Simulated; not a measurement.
MnSb:

```xyz
4
Lattice="4.1500 0.0000 0.0000 -2.0750 3.5940 0.0000 0.0000 0.0000 5.7800" Properties=species:S:1:pos:R:3 pbc="T T T"
Sb    2.0750    1.1980    4.3350
Sb    0.0000    2.3960    1.4450
Mn    0.0000    0.0000    2.8900
Mn    0.0000    0.0000    0.0000
```

Base run:

| Item | Value |
| --- | --- |
| Program | unnamed code |
| Functional | PBE |
| Potentials or basis | built-in PAW |
| Cutoff | 420 eV (not typed: the program's choice for these potentials) |
| k mesh | 6 × 6 × 4 |
| Occupations | fermi-dirac, width 0.05 eV |
| Spin | collinear spin, ferromagnetic start |
| Starting moments | [0.0, 0.0, 8.0, 8.0] μB |
| Fixed moment | 16 μB |

Its results: pressure 43.0 GPa; site moments Sb +0.99; Mn +5.10 μB.

The run is repeated on the same cell with these changes: fixed moment from 16 μB to 8 μB; moments at the start from [0.0, 0.0, 8.0, 8.0] to [0.0, 0.0, 4.0, 4.0]. What comes out?

Pressure 1.9 GPa; site moments Sb -0.03; Mn +3.82 μB.

Caveats: the total moment is fixed, so each spin has its own Fermi level; only a ferromagnetic start was run, and an antiferromagnetic order may lie lower in energy; the thresholds are loose for stress; the pressure on the cell as given is tens of GPa (some runs).

Of two timed runs behind this (PBE single point; inputs of 4 atoms), the shorter took 4.7 s of wall time and the longer 5.7 s, on 2 threads of Arm Neoverse V2. Launch command: `dft run input.yaml --threads 2 --pin off --max-ram 5632MiB --backend cpu --events-out ev --progress --plain --runs-dir out`. The hosts were shared with other jobs. The program was a development build.
